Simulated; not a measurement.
Runs of the program on MoPt. The structure is hexagonal, space group P-6m2 (No. 187). Conventional cell: a = 2.821 Å, b = 2.821 Å, c = 4.527 Å, α = 90.00°, β = 90.00°, γ = 120.00°. Around Pt (site symmetry -6m2) lie 6 Mo at 2.79 Å and 6 Pt at 2.82 Å. Mo (site symmetry -6m2) is surrounded by 6 Pt at 2.79 Å and 6 Mo at 2.82 Å. The cell comes from a database or a generator and needn't be the stable form of this composition.

```tsv
task	level	spin	cell	k mesh	cutoff (eV)	smearing	points for each segment of the path	atoms under strain	gap on the mesh (eV)	pressure (GPa)	relaxed volume (Å³/atom)
single point	PBE	off	as given	11 × 11 × 6	420	gaussian 0.022 eV	-	-	none	-1.9	-
band structure	r2SCAN	off	as given	11 × 11 × 6	500	fermi-dirac 0.05 eV	14	-	none	-6.5	-
relaxation of cell and atoms	revPBE+D3(BJ)	off	relaxed	11 × 11 × 6	420	fermi-dirac 0.05 eV	-	-	none	0.0	14.79
single point	PBE	off	as given	11 × 11 × 6	420	gaussian 0.013 eV	-	-	none	-1.9	-
single point	PBE	off	as given	11 × 11 × 6	420	gaussian 0.014 eV	-	-	none	-1.9	-
band structure	PBEsol	SOC, no magnetisation	as given	8 × 8 × 5	420	fermi-dirac 0.05 eV	14	-	none	-11.1	-
single point	PBE	off	as given	11 × 11 × 6	420	gaussian 0.015 eV	-	-	none	-1.9	-
single point	PBE	off	as given	11 × 11 × 6	420	gaussian 0.012 eV	-	-	none	-1.9	-
relaxation of cell and atoms	revPBE+D4	off	relaxed	11 × 11 × 6	420	fermi-dirac 0.05 eV	-	-	none	0.0	(a)
band structure	revPBE	off	as given	11 × 11 × 6	420	fermi-dirac 0.05 eV	14	-	none	0.8	-
single point	PBE	off	as given	11 × 11 × 6	420	gaussian 0.018 eV	-	-	none	-1.9	-
elastic constants	PBEsol	off	as given	8 × 8 × 5	420	fermi-dirac 0.05 eV	-	relaxed	none	(b)	-
```

Alike in all rows: potentials or basis built-in PAW.

Fill in the values left out.

(a) 15.01; (b) -10.9.

Caveats: the PAW data sets come from PBE, with cores solved anew for the run's functional, which leaves a small shift of forces and pressure (some runs); spin-orbit coupling is left out, which moves the levels of the heavy elements (some runs); the plane-wave basis is chosen anew once the cell has moved, so the energies of steps on either side of that aren't comparable (some runs); pairwise dispersion overbinds metals, which lowers pressure and volume (some runs); the cell is more than 3 GPa from zero pressure, which shifts response properties (some runs); the elastic tensor has a negative eigenvalue, so either the cell is unstable as it stands or the mesh is too thin (some runs).

A k mesh can miss the band edges, and rows without SOC leave out spin-orbit coupling on Mo, Pt.

A gap of «none» marks a metal or a gap under the smearing width.

Wall times with 2 atoms in the input: PBE single point (6 runs), 3 to 4.5 s each; revPBE band structure, 7 s; r2SCAN band structure, 19 s; revPBE+D3(BJ) cell relaxation, 21 s; revPBE+D4 cell relaxation, 22 s; PBEsol band structure with spin-orbit coupling, 27 s; PBEsol elastic-constant run, 62 s. They ran on 2 threads of Intel Xeon at 2.5 GHz (Skylake/Cascade Lake). Launch command: `dft run input.yaml --threads 2 --pin off --max-ram 5632MiB --backend cpu --events-out ev --progress --plain --runs-dir out`. This isn't a like-for-like benchmark. The hosts were shared, and the program was a development build.
